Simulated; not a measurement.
Input for the program (plane-wave DFT, PAW):

```yaml
crystal:
  lattice:
    - [4.0583734772, 0.0, 0.0]
    - [-2.0291867386, 3.5146545293, 0.0]
    - [0.0, 0.0, 33.1526251003]
  atoms:
    - { symbol: Sn, position: [0.3333347684, 0.6666695368, 0.2075666756] }
    - { symbol: S, position: [0.6666682734, 0.3333365468, 0.2479559347] }
    - { symbol: Sn, position: [1.2104e-06, 2.4207e-06, 0.3133292101] }
    - { symbol: S, position: [0.3333344339, 0.6666688678, 0.3530024211] }
    - { symbol: Sn, position: [0.6666672745, 0.3333345489, 0.4193023822] }
    - { symbol: S, position: [2.345e-07, 4.689e-07, 0.4569538403] }
basis:
  ecutwfc: 420
kpoints:
  mp_grid: { grid: [9, 9, 1] }
hamiltonian:
  xc: pbesol
scf:
  occupations: { method: gaussian, width: 0.05 }
output:
  forces: true
  stress: true
  eigenvalues: true
  write_density: true
  write_potential: true
  elf: true
  volumetric_format: npy
efield:
  axis: 3
  dipole_correction: true
  ramp_width: 0.04
```

Command:
```bash
dft run input.yaml --threads 4 --pin off --max-ram 10240MiB --backend cpu --events-out ev --progress --plain --runs-dir out
```

Method: DFT PBEsol, scalar-relativistic, plane waves, PAW.

Abridged output (final results; tables in files aren't shown):

```
SCF 1 converged in 9 iterations: F = -20505.687243 eV  dr2 = 5.75e-8
WARN: The input density's exchange-correlation potential varies sharply where the density is thin. Do not read a vacuum level from v_tot or v_xc, or from such a field of the output density. On a cell that repeats whose density bears no net charge and no dipole along the vacuum's axis use v_es (v_loc + v_h of the components); under efield.dipole_correction with no amplitude use v_es + v_field, which holds any external_charges[].barrier, or the levels of the report's work_function block, which leave it out; under a non-zero efield.amplitude the vacuum is tilted and has no level; on a cell that repeats and bears such a dipole with no correction it is tilted too, and efield.dipole_correction wit ...
SCF converged after 9 iterations
Free energy (F): -20505.687243 eV
Harris-Foulkes:  -20505.687243 eV  (|F-HF|=2.45e-8)
Internal energy: -20505.681625 eV  (E = F + TS)
E sigma→0 (E₀):  -20505.684434 eV
Entropy (-TS):   -0.005618 eV (-0.936 meV/atom)
Fermi energy:    -0.591198 eV
Dipole field:    D = -0.067972 V/Å  (p = -0.177631 e·Å, saw-weighted, corrected)
Work function:   Φ+ = 5.8314 eV   Φ− = 3.5780 eV
Levels:          The Fermi level and band energies are counted from a zero that moves with the ramp; work functions are not
--- Per-component energies (eV) ---
  E_band       = -857.249157
  E_kinetic    = 872.122436
  E_local      = -63739.786559  (includes V_loc(G=0)·N_el)
  E_nonlocal   = -6.018387
  E_hartree    = 31816.933937
  E_xc         = -1424.547793
  E_vxc        = -549.811208  (∫ρ·V_xc dr)
  E_paw        = -13940.112898  (= ΣΔE_a)
  E_vpaw       = -1066.632424  (= ΣTr[D̂ρ^β])
  E_aug_tail   = 0.000003  (compensation charges beyond the density's cutoff)
  E_efield     = 0.006037  (sawtooth field / dipole correction)
  E_vefield    = -0.946462  (∫n·V_field dr)
  E_ewald      = 25914.681231
  E_core_change = 1.040367  (= ΣΔE_core)
  E_smearing   = -0.005618  (= −TS)
--- Forces (eV/Å), atoms counted from 1 ---
  atom   1  Sn     0.00000000     0.00000000     0.00017186
  atom   2  S      0.00000000     0.00000000     0.00344129
  atom   3  Sn     0.00000000     0.00000000     0.00351971
  atom   4  S      0.00000000     0.00000000     0.00085909
  atom   5  Sn     0.00000000     0.00000000     0.00067150
  atom   6  S      0.00000000     0.00000000    -0.00867514
--- Stress (GPa, compression-positive) ---
       -1.101998       0.000000       0.000000
        0.000000      -1.101998       0.000000
        0.000000       0.000000      -0.015553
  P = ⅓ Tr σ = -0.7399 GPa (-7.399 kbar)
--- Band table (eV; the first three rows and the last of 12) ---
  k-point 0: bands = ["-22.7911", "-22.7911", "-22.7381", "-22.7381", "-22.7355", "-22.2262", "-22.2262", "-22.1961", "-22.1903", "-22.1903", "-21.6443", "-21.6443", "-21.6168", "-21.6087", "-21.6087", "-14.9860", "-14.3233", "-13.4048", "-8.4271", "-7.1699", "-5.8582", "-3.8188", "-3.8188", "-3.2438", "-3.2438", "-2.8535", "-2.3950", "-2.3950", "-1.7614", "-0.9982", "-0.7826", "1.1870", "1.2807", "1.2807", "2.2881", "2.2881"]
  k-point 1: bands = ["-22.7926", "-22.7882", "-22.7402", "-22.7384", "-22.7333", "-22.2283", "-22.2234", "-22.1945", "-22.1916", "-22.1905", "-21.6468", "-21.6415", "-21.6148", "-21.6099", "-21.6086", "-14.9002", "-14.2412", "-13.3252", "-8.3542", "-7.2344", "-6.1449", "-4.2670", "-3.9612", "-3.6056", "-3.3594", "-2.9966", "-2.6531", "-2.5002", "-1.5335", "-0.6158", "-0.4588", "0.5878", "1.4622", "1.5485", "2.1359", "2.4217"]
  k-point 2: bands = ["-22.7966", "-22.7807", "-22.7448", "-22.7391", "-22.7283", "-22.2339", "-22.2165", "-22.1969", "-22.1905", "-22.1880", "-21.6533", "-21.6350", "-21.6148", "-21.6080", "-21.6077", "-14.6635", "-14.0170", "-13.1085", "-8.2184", "-7.5458", "-6.7147", "-5.0981", "-4.2769", "-4.2087", "-3.6262", "-3.2058", "-2.7497", "-2.7447", "-1.8609", "-0.7373", "-0.0659", "0.9667", "1.3954", "1.7371", "2.3108", "2.4213"]
  k-point 11: bands = ["-22.7965", "-22.7744", "-22.7466", "-22.7465", "-22.7181", "-22.2367", "-22.2145", "-22.1959", "-22.1946", "-22.1781", "-21.6579", "-21.6338", "-21.6119", "-21.6110", "-21.5978", "-13.9350", "-13.3477", "-12.4629", "-8.6482", "-8.3291", "-7.6893", "-5.9679", "-5.6884", "-5.0456", "-4.4707", "-3.8874", "-3.2608", "-3.0048", "-2.2355", "-1.4468", "0.4203", "0.9902", "1.5743", "2.2151", "2.7888", "2.8337"]
```

The run converged.

It took 3.6 s on 4 threads of Intel(R) Xeon(R) 6975P-C (Granite Rapids), with other jobs on the host, peak memory 0.89 GiB.